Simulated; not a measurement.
# TiO2 with yttrium replacing Ti — gradients around a point defect

Defect: yttrium replacing Ti, cell charge -1, 48 atoms; a supercell of TiO2 (anatase type, I4_1/amd) built from an entry of the Crystallography Open Database (COD), with the ions relaxed around the defect (PBE).

```
Y Ti O
1.0
    -3.78420    3.78420    9.51460
     3.78420   -3.78420    9.51460
     3.78420    3.78420   -9.51460
Y Ti O
1 15 32
Direct
  0.00000 0.00000 0.00000
  0.00174 0.99826 0.50000
  0.00174 0.50174 0.00347
  0.99688 0.49688 0.50000
  0.49826 0.99826 0.99653
  0.50312 0.00312 0.50000
  0.50000 0.50000 0.00000
  0.49826 0.50174 0.50000
  0.38167 0.13047 0.25119
  0.37532 0.12432 0.74900
  0.37532 0.62632 0.25100
  0.37368 0.62468 0.74900
  0.86953 0.12072 0.25119
  0.87928 0.13047 0.74881
  0.87568 0.62468 0.25100
  0.86953 0.61833 0.74881
  0.11739 0.11739 0.00000
  0.10635 0.10180 0.50123
  0.10635 0.60512 0.00454
  0.10230 0.60230 0.50000
  0.60058 0.10180 0.99546
  0.61506 0.11506 0.50000
  0.60444 0.60444 0.00000
  0.60058 0.60512 0.49877
  0.48299 0.23383 0.24916
  0.47952 0.23016 0.75064
  0.47952 0.72888 0.24936
  0.47725 0.72981 0.74744
  0.97052 0.23757 0.26705
  0.98467 0.23383 0.75084
  0.98236 0.72981 0.25256
  0.97052 0.70348 0.73295
  0.29652 0.02948 0.26705
  0.27019 0.01764 0.74744
  0.27019 0.52275 0.25256
  0.27112 0.52048 0.75064
  0.76617 0.01533 0.24916
  0.76243 0.02948 0.73295
  0.76984 0.52048 0.24936
  0.76617 0.51701 0.75084
  0.39556 0.39556 0.00000
  0.39488 0.39942 0.50123
  0.39488 0.89365 0.99546
  0.39770 0.89770 0.50000
  0.89820 0.39942 0.00454
  0.88494 0.38494 0.50000
  0.88261 0.88261 0.00000
  0.89820 0.89365 0.49877
```

Atoms are numbered from 1 in the order listed; like atoms form one site, named after its first atom.

The defect sits at fractional position (0.0000, 0.0000, 0.0000).

All values are calculated (DFT, PBE, plane waves and PAW, scalar-relativistic, 420 eV cutoff, Γ-centred 4×4×4 k-points, Fermi–Dirac smearing 0.01 eV, cell charge -1), not measured.

Conventions: |V_zz| ≥ |V_yy| ≥ |V_xx|, η = (V_xx − V_yy)/V_zz, C_Q = eQV_zz/h.

Moments used: Q(17O) = -25.58 mb; Q(47Ti) = 302.0 mb. A dash for C_Q marks nuclei without such a moment.

The last gradient column comes from a run on the pure host: its own cell of 6 atoms at the same lattice, PBE, 12×12×12 k-points, ions relaxed with PBE. Small differences can come from the two k-meshes. Its pressure is 5 GPa.

Problem. What gradients do the nuclei at and around the defect feel?

Solution. The run is not spin-polarised.

```
site  atoms alike  distance (Å)  V_zz (10²¹ V/m²)     η  C_Q (MHz)  V_zz (η) in the pure host
   Y            1          0.00              3.50  0.00          –             Ti 1.23 (0.00)
 O29            4          2.10             -1.04  0.14      0.642                1.85 (0.50)
 O17            2          2.23              2.23  0.03      -1.38                1.85 (0.50)
 Ti9            4          3.13             -2.58  0.35      -18.8                1.23 (0.00)
 Ti4            2          3.78             -7.60  0.45      -55.5                1.23 (0.00)
 O18            8          3.87              1.95  0.72      -1.21                1.85 (0.50)
 O26            4          4.25              1.98  0.71      -1.22                1.85 (0.50)
 O20            2          4.26             -1.99  0.90       1.23                1.85 (0.50)
 O22            2          4.37             -0.74  0.24      0.459                1.85 (0.50)
 O25            4          4.83              2.49  0.65      -1.54                1.85 (0.50)
Ti10            4          4.85              1.76  0.80       12.9                1.23 (0.00)
 Ti7            1          5.35              1.67  0.00       12.2                1.23 (0.00)
 Ti2            4          5.46              1.41  0.06       10.3                1.23 (0.00)
 O23            2          5.71              2.02  0.57      -1.25                1.85 (0.50)
```

The nearest sites are listed, then the nearest (where missing) and the farthest of each element: 14 of 15 sites, with |V_zz| up to 1.44 on the others.

Against the pure host, among the host's own atoms, the gradient tensor moves most on Ti4 at 3.78 Å, by 6.98 along its most changed direction (V_zz from 1.23 to -7.60, now along another axis); on O23, the farthest listed (5.71 Å), it moves by 0.19. On O29, Ti9, Ti4, O20 and O22 the largest value lies along another axis than in the host, so the two V_zz can't be compared directly.

The impurity has 6 O at 2.10–2.23 Å.

The defect repeats with the cell of 48 atoms, so it feels its images. Ti4, O26, O20, O22, Ti10, Ti7 and Ti2 and others lie about as near to a second image as to the first, so V_zz and η there (zeros too) aren't those beside a lone defect. The relaxation keeps the site symmetry -4m2 of the start, so the impurity can't leave its site; a start off the site could end lower. A uniform background compensates the cell's charge. Without spin–orbit coupling (the program notes it for Y) the gradients can shift by some per cent, and by up to a factor of two, as the program warns. The cell keeps the host's lattice, and with the defect in it the PBE pressure is 9 GPa (in a charged cell this depends on the convention for the mean potential). Where η is near 1 the sign of V_zz means little.

Cost: of two timed runs behind this (inputs of 6 to 48 atoms), the shorter took 45 s of wall time and the longer 5.1 min, on 1 to 4 threads of Arm Neoverse V1 or Intel Xeon Platinum 8259CL (Skylake/Cascade Lake). Launch command of the longer: `dft run input.yaml --threads 4 --pin off --max-ram 8192MiB --backend cpu --events-out ev --progress --plain --runs-dir out`. The machines were shared with other jobs. The program was a development build.
